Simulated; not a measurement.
# Cu3Pd (Pm-3m): notebook

The runs below take Cu3Pd through single point, equation of state, with LDA.

Program: an electronic-structure code. These are calculated values, not measurements. Logs are shortened: lines on timing, memory, paths and dates and some standing lists are left out, and cuts for length are marked.

**1. Starting point**

Symmetry: Pm-3m, No. 221, cubic system. Conventional cell: a = 3.690 Å, b = 3.690 Å, c = 3.690 Å, α = 90.00°, β = 90.00°, γ = 90.00°. Pd (site symmetry m-3m) has 12 Cu at 2.61 Å as nearest neighbours. Cu (site symmetry 4/mmm) is surrounded by 4 Pd at 2.61 Å and 8 Cu at 2.61 Å.

**2. Single point, LDA, 11.81 Å³/atom (volume scaled by 0.94)**

Input file input.yaml:

```yaml
crystal:
  lattice:
    - [3.6146727412, 0.0, 0.0]
    - [0.0, 3.6146727412, 0.0]
    - [0.0, 0.0, 3.6146727412]
  atoms:
    - { symbol: Pd, position: [0.0, 0.0, 0.0] }
    - { symbol: Cu, position: [0.5, 0.5, 0.0] }
    - { symbol: Cu, position: [0.5, 0.0, 0.5] }
    - { symbol: Cu, position: [0.0, 0.5, 0.5] }
hamiltonian:
  xc: lda
  pseudopotentials: { kind: paw }
kpoints:
  mp_grid: { grid: [7, 7, 7] }
scf:
  occupations: { method: fermi_dirac, width: 0.05 }
output:
  forces: true
  stress: true
  eigenvalues: true
```

Potentials or basis: built-in PAW.

Launch:

```sh
$ dft run input.yaml --threads 2 --pin off --max-ram 5632MiB --backend cpu --events-out ev --progress --plain --runs-dir out
```

Standard output:

```text
Warning: RAYON_NUM_THREADS=2 ignored (pool sized by the plan → 2); use --threads N
Engine: dft, x86_64-unknown-linux-gnu
Pseudopotentials: kind: paw
Pseudopotential: Pd, paw, valence charge 18, recommended cutoff 420 eV (normal), Pd.paw
Pseudopotential: Cu, paw, valence charge 19, recommended cutoff 420 eV (normal), Cu.paw
Functional definition: SPW92
  exchange = slater_x
  correlation = pw_c
Crystal: 4 atoms, lattice volume = 47.229 Å³
Basis set: ecut = 420 eV, 925 PW (Γ)
Bands: 45, of which v1, the nominal top of the filled ones, is band 38 counted from 1 (37 counted from 0)
Symmetry: 48 space group operations
Space group: Pm-3m (ITA 221), of the structure as read, at distance tolerance 3.6e-5 Å
k-points: 20 of 343
Non-local potential: Pd, projectors of the file, l = 0: 2, l = 1: 2, l = 2: 2, l = 3: 1
Non-local potential: Cu, projectors of the file, l = 0: 3, l = 1: 2, l = 2: 3, l = 3: 1
PAW form: soft (Blöchl's): semilocal exchange-correlation on the pseudo side does not see the compensation charge
PAW frozen core: Pd, regenerated for the run's functional, and the local potential with it (the file was generated under x = pbe(κ = 0.804, μ = 0.2195149727645171), c = pbe(β = 0.06672455060314922))
PAW frozen core: Cu, regenerated for the run's functional, and the local potential with it (the file was generated under x = pbe(κ = 0.804, μ = 0.2195149727645171), c = pbe(β = 0.06672455060314922))
PAW one-centre angular grid: Pd, 590 points (default); XC on 64 Gauss nodes
PAW one-centre angular grid: Cu, 590 points (default); XC on 64 Gauss nodes
Initial density: superposition of atomic densities (neutral atoms: chi_scale 0, normalization atom), corrected by the library's trained network
Initial wavefunctions: pseudopotential atomic-orbital guess
Functional: x = slater, c = lda
SCF iter   1: F=—  HF=-26512.142858 eV  |F-HF|=—  |Δ(HF+E_count)|=         —  Δρ=2.00e-2  dr2=8.58e-2  ethr=1.77e-3  ⟨swp⟩=6.2  Hψ=3307  notcnv=0  defer=1
preconditioner: auto → Resta (q_TF=auto, 2.947 Å⁻¹)  ε∞=13.0  [insulator: Δε(μ)=0.187 eV  Ē_g=10.225 eV  σ=0.050 eV  W_gap=0.69  n_scr=18 (ndim 8)  ℏωp=35.4 eV  f_vac=0.000  D(μ)=1.27/eV (n_scr^D=6)  ε∞_Penn≈13.0]
SCF iter   2: F=—  HF=-26512.120540 eV  |F-HF|=—  |Δ(HF+E_count)|=   2.23e-2  Δρ=3.20e-3  dr2=3.13e-3  ethr=1.14e-4  ⟨swp⟩=2.0  Hψ=1599  notcnv=0  defer=39
SCF iter   3: F=—  HF=-26512.119606 eV  |F-HF|=—  |Δ(HF+E_count)|=   9.34e-4  Δρ=2.26e-3  dr2=9.39e-4  ethr=4.18e-6  ⟨swp⟩=2.4  Hψ=1351  notcnv=0  defer=19
automatic band count: iteration 3 solves 44 bands in place of 45: the levels show a gap, and the empty bands left out lie too high to hold charge; the band table lists the bands solved (type scf.n_extra_bands for more)
SCF iter   4: F=—  HF=-26512.119380 eV  |F-HF|=—  |Δ(HF+E_count)|=   2.26e-4  Δρ=9.64e-4  dr2=2.51e-4  ethr=1.25e-6  ⟨swp⟩=1.1  Hψ=862  notcnv=0  defer=19
SCF iter   5: F=—  HF=-26512.119327 eV  |F-HF|=—  |Δ(HF+E_count)|=   5.24e-5  Δρ=2.06e-4  dr2=1.31e-5  ethr=3.35e-7  ⟨swp⟩=2.1  Hψ=1118  notcnv=0  defer=19
SCF iter   6: F=—  HF=-26512.119312 eV  |F-HF|=—  |Δ(HF+E_count)|=   1.58e-5  Δρ=4.51e-5  dr2=7.83e-7  ethr=1.75e-8  ⟨swp⟩=2.2  Hψ=1223  notcnv=0  defer=19
SCF iter   7: F=-26512.119311 eV  HF=-26512.119311 eV  |F-HF|=8.46e-9  |Δ(HF+E_count)|=   7.45e-8  Δρ=7.26e-6  dr2=1.74e-8  ethr=1.33e-10  ⟨swp⟩=6.3  Hψ=3524  notcnv=0
SCF 1 converged in 7 iterations: F = -26512.119311 eV  dr2 = 1.74e-8
SCF converged after 7 iterations
Free energy (F): -26512.119311 eV
Harris-Foulkes:  -26512.119311 eV  (|F-HF|=8.46e-9)
Internal energy: -26512.108025 eV  (E = F + TS)
E sigma→0 (E₀):  -26512.113668 eV
Entropy (-TS):   -0.011286 eV (-2.822 meV/atom)
Fermi energy:    18.551576 eV
--- Per-component energies (eV) ---
  E_band       = -1119.246179
  E_kinetic    = 1420.286175
  E_local      = -13614.065391  (includes V_loc(G=0)·N_el)
  E_nonlocal   = 1407.110719
  E_hartree    = 5959.572745
  E_xc         = -437.532133
  E_vxc        = -561.349731  (∫ρ·V_xc dr)
  E_paw        = -8403.877254  (= ΣΔE_a)
  E_vpaw       = -1690.371960  (= ΣTr[D̂ρ^β])
  E_aug_tail   = 0.000859  (compensation charges beyond the density's cutoff)
  E_ewald      = -12845.633459
  E_core_change = 2.029714  (= ΣΔE_core)
  E_smearing   = -0.011286  (= −TS)
  E_closure    = -0.000000  (closes the sum)
  Σ components = -26512.119311   (vs F -26512.119311, Δ=0.00e0)
--- Forces (eV/Å), atoms counted from 1 ---
  atom   1  Pd    -0.00000000     0.00000000     0.00000000
  atom   2  Cu     0.00000000    -0.00000000     0.00000000
  atom   3  Cu     0.00000000    -0.00000000    -0.00000000
  atom   4  Cu     0.00000000    -0.00000000     0.00000000
  max |Σ_I F_I| component: 1.41e-28 eV/Å
--- Stress (GPa, compression-positive) ---
       -0.214683       0.000000       0.000000
       -0.000000      -0.214683       0.000000
       -0.000000       0.000000      -0.214683
  P = ⅓ Tr σ = -0.2147 GPa (-2.147 kbar)
--- Band table (eV; the first three rows and the last of 20) ---
  k-point 0: bands = ["-92.9495", "-92.9350", "-92.9350", "-65.6213", "-50.8110", "-50.8110", "-50.8110", "-50.7427", "-50.7427", "-50.7427", "-50.7289", "-50.7289", "-50.7289", "-31.4234", "-31.4234", "-31.4234", "9.3936", "12.9570", "12.9570", "13.7471", "13.7471", "13.7471", "13.8736", "15.6332", "15.6332", "15.6332", "16.6258", "16.6258", "17.1571", "17.2890", "17.2890", "17.2890", "17.6948", "17.6948", "18.1627", "18.1627", "18.1627", "20.5485", "20.5485", "20.5485", "27.2392", "27.3581", "27.3581", "30.8752"]
  k-point 1: bands = ["-92.9488", "-92.9356", "-92.9350", "-65.6213", "-50.8092", "-50.8092", "-50.8078", "-50.7433", "-50.7433", "-50.7428", "-50.7323", "-50.7302", "-50.7302", "-31.4255", "-31.4234", "-31.4234", "9.6534", "13.0629", "13.0830", "13.8249", "13.8407", "13.8407", "13.9530", "15.5429", "15.7040", "15.7040", "16.5487", "16.6519", "16.9839", "16.9839", "17.0825", "17.2892", "17.5425", "17.6129", "17.7401", "17.7401", "18.1571", "19.4305", "21.3499", "21.3499", "27.2848", "27.3068", "28.8880", "30.4382"]
  k-point 2: bands = ["-92.9471", "-92.9373", "-92.9350", "-65.6212", "-50.8048", "-50.8048", "-50.7990", "-50.7452", "-50.7452", "-50.7431", "-50.7414", "-50.7326", "-50.7326", "-31.4301", "-31.4235", "-31.4235", "10.4037", "13.1777", "13.4046", "14.0395", "14.1192", "14.1192", "14.1943", "15.2995", "15.9117", "15.9117", "16.2028", "16.2028", "16.3447", "16.7056", "16.8612", "17.0130", "17.2043", "17.2043", "17.2895", "17.4441", "17.7528", "18.1452", "22.9484", "22.9484", "27.0928", "27.3884", "28.9904", "28.9904"]
  k-point 19: bands = ["-92.9403", "-92.9396", "-92.9396", "-65.6205", "-50.8470", "-50.7791", "-50.7789", "-50.7789", "-50.7571", "-50.7571", "-50.7183", "-50.7183", "-50.7180", "-31.4308", "-31.4305", "-31.4305", "12.8243", "12.9396", "12.9396", "13.9476", "15.3807", "15.3807", "15.5126", "15.6412", "15.6412", "15.6676", "15.6676", "15.7380", "16.5983", "16.7216", "16.7216", "17.1586", "17.3946", "17.4337", "17.4337", "17.6366", "17.6366", "18.7118", "18.9661", "18.9661", "23.9524", "23.9524", "24.2540", "25.2763"]
```

Run time: 2.8 s. Hardware: 2 threads of Intel Xeon at 2.50GHz (Skylake/Cascade Lake), shared host; peak memory 0.36 GiB.

What came out:

```
Free energy            : -26512.1193 eV
Pressure               : -0.2 GPa
Band gap on the k mesh : none (metal or under the smearing width)
```

Caveat: the PAW data sets come from PBE, with cores solved anew for the run's functional, which leaves a small shift of forces and pressure.

**3. Single point, LDA, 12.06 Å³/atom (volume scaled by 0.96)**

Changes to input.yaml since step 2:

```diff
@@ -2,5 +2,5 @@
   lattice:
-    - [3.6146727412, 0.0, 0.0]
-    - [0.0, 3.6146727412, 0.0]
-    - [0.0, 0.0, 3.6146727412]
+    - [3.6401290217, 0.0, 0.0]
+    - [0.0, 3.6401290217, 0.0]
+    - [0.0, 0.0, 3.6401290217]
   atoms:
@@ -21 +21,5 @@
   eigenvalues: true
+  write_density: true
+  write_potential: true
+  elf: true
+  volumetric_format: npy
```

Potentials or basis: built-in PAW.

Launch:

```sh
$ dft run input.yaml --threads 2 --pin off --max-ram 5632MiB --backend cpu --events-out ev --progress --plain --runs-dir out
```

Run time: 3.7 s. Hardware: 2 threads of Intel Xeon at 2.50GHz (Skylake/Cascade Lake), shared host; peak memory 0.37 GiB.

It converged, with:

```yaml
Free_energy: -26512.1054 eV
Pressure: -4.1 GPa
Band_gap_on_the_k_mesh: none (metal or under the smearing width)
```

Caveat: the PAW data sets come from PBE, with cores solved anew for the run's functional, which leaves a small shift of forces and pressure.

**4. Single point, LDA, 12.31 Å³/atom (volume scaled by 0.98)**

Changes to input.yaml since step 3:

```diff
@@ -2,5 +2,5 @@
   lattice:
-    - [3.6401290217, 0.0, 0.0]
-    - [0.0, 3.6401290217, 0.0]
-    - [0.0, 0.0, 3.6401290217]
+    - [3.6652341531, 0.0, 0.0]
+    - [0.0, 3.6652341531, 0.0]
+    - [0.0, 0.0, 3.6652341531]
   atoms:
@@ -21,5 +21 @@
   eigenvalues: true
-  write_density: true
-  write_potential: true
-  elf: true
-  volumetric_format: npy
```

Launch:

```sh
$ dft run input.yaml --threads 2 --pin off --max-ram 5632MiB --backend cpu --events-out ev --progress --plain --runs-dir out
```

Wall time 2.9 s (2 threads of Intel Xeon at 2.50GHz (Skylake/Cascade Lake), shared host); peak memory 0.36 GiB.

Results (log left out):

```yaml
Free_energy: -26512.0683 eV
Pressure: -7.6 GPa
Band_gap_on_the_k_mesh: none (metal or under the smearing width)
```

Caveat: the PAW data sets come from PBE, with cores solved anew for the run's functional, which leaves a small shift of forces and pressure.

**5. Single point, LDA, 12.56 Å³/atom**

Changes to input.yaml since step 4:

```diff
@@ -2,5 +2,5 @@
   lattice:
-    - [3.6652341531, 0.0, 0.0]
-    - [0.0, 3.6652341531, 0.0]
-    - [0.0, 0.0, 3.6652341531]
+    - [3.69, 0.0, 0.0]
+    - [0.0, 3.69, 0.0]
+    - [0.0, 0.0, 3.69]
   atoms:
```

Launch:

```sh
$ dft run input.yaml --threads 2 --pin off --max-ram 5632MiB --backend cpu --events-out ev --progress --plain --runs-dir out
```

Wall time 3.1 s (2 threads of Intel Xeon at 2.50GHz (Skylake/Cascade Lake), shared host); peak memory 0.36 GiB.

The run converged. Its results:

- Free energy: -26512.0110 eV
- Pressure: -10.6 GPa
- Band gap on the k mesh: none (metal or under the smearing width)

Caveat: the PAW data sets come from PBE, with cores solved anew for the run's functional, which leaves a small shift of forces and pressure.

**6. Single point, LDA, 12.81 Å³/atom (volume scaled by 1.02)**

Changes to input.yaml since step 5:

```diff
@@ -2,5 +2,5 @@
   lattice:
-    - [3.69, 0.0, 0.0]
-    - [0.0, 3.69, 0.0]
-    - [0.0, 0.0, 3.69]
+    - [3.7144377983, 0.0, 0.0]
+    - [0.0, 3.7144377983, 0.0]
+    - [0.0, 0.0, 3.7144377983]
   atoms:
```

Potentials or basis: built-in PAW.

Launch:

```sh
$ dft run input.yaml --threads 2 --pin off --max-ram 5632MiB --backend cpu --events-out ev --progress --plain --runs-dir out
```

Run time: 2.9 s. Hardware: 2 threads of Intel Xeon at 2.50GHz (Skylake/Cascade Lake), shared host; peak memory 0.37 GiB.

The run converged. Its results:

| Item | Value |
| --- | --- |
| Free energy | -26511.9358 eV |
| Pressure | -13.3 GPa |
| Band gap on the k mesh | none (metal or under the smearing width) |

Caveat: the PAW data sets come from PBE, with cores solved anew for the run's functional, which leaves a small shift of forces and pressure.

**7. Single point, LDA, 13.06 Å³/atom (volume scaled by 1.04)**

Changes to input.yaml since step 6:

```diff
@@ -2,5 +2,5 @@
   lattice:
-    - [3.7144377983, 0.0, 0.0]
-    - [0.0, 3.7144377983, 0.0]
-    - [0.0, 0.0, 3.7144377983]
+    - [3.7385582001, 0.0, 0.0]
+    - [0.0, 3.7385582001, 0.0]
+    - [0.0, 0.0, 3.7385582001]
   atoms:
```

Launch:

```sh
$ dft run input.yaml --threads 2 --pin off --max-ram 5632MiB --backend cpu --events-out ev --progress --plain --runs-dir out
```

It took 2.9 s on 2 threads of Intel Xeon at 2.50GHz (Skylake/Cascade Lake), shared host; peak memory 0.37 GiB.

Results (log left out):

- Free energy: -26511.8451 eV
- Pressure: -15.6 GPa
- Band gap on the k mesh: none (metal or under the smearing width)

Caveat: the PAW data sets come from PBE, with cores solved anew for the run's functional, which leaves a small shift of forces and pressure.

**8. Single point, LDA, 13.31 Å³/atom (volume scaled by 1.06)**

Changes to input.yaml since step 7:

```diff
@@ -2,5 +2,5 @@
   lattice:
-    - [3.7385582001, 0.0, 0.0]
-    - [0.0, 3.7385582001, 0.0]
-    - [0.0, 0.0, 3.7385582001]
+    - [3.7623713147, 0.0, 0.0]
+    - [0.0, 3.7623713147, 0.0]
+    - [0.0, 0.0, 3.7623713147]
   atoms:
@@ -21 +21,5 @@
   eigenvalues: true
+  write_density: true
+  write_potential: true
+  elf: true
+  volumetric_format: npy
```

Launch:

```sh
$ dft run input.yaml --threads 2 --pin off --max-ram 5632MiB --backend cpu --events-out ev --progress --plain --runs-dir out
```

Run time: 3.9 s. Hardware: 2 threads of Intel Xeon at 2.50GHz (Skylake/Cascade Lake), shared host; peak memory 0.38 GiB.

Results (log left out):

```
Free energy            : -26511.7408 eV
Pressure               : -17.6 GPa
Band gap on the k mesh : none (metal or under the smearing width)
```

Caveat: the PAW data sets come from PBE, with cores solved anew for the run's functional, which leaves a small shift of forces and pressure.

**9. Equation of state, LDA**

Potentials or basis: built-in PAW.

No new run: the results of the series are fitted here.

What came out:

| Item | Value |
| --- | --- |
| Equilibrium volume | 11.79 Å³/atom (rough: see the caveat) |
| Bulk modulus | 198 GPa (rough) |

Energy against volume, from the lowest point:
| volume (Å³/atom) | energy (meV/atom) |
| --- | --- |
| 11.807 | 0.00 |
| 12.058 | 3.49 |
| 12.310 | 12.75 |
| 12.561 | 27.09 |
| 12.812 | 45.87 |
| 13.063 | 68.55 |
| 13.315 | 94.63 |

Caveat: the minimum lies near or beyond the end of the volumes run.
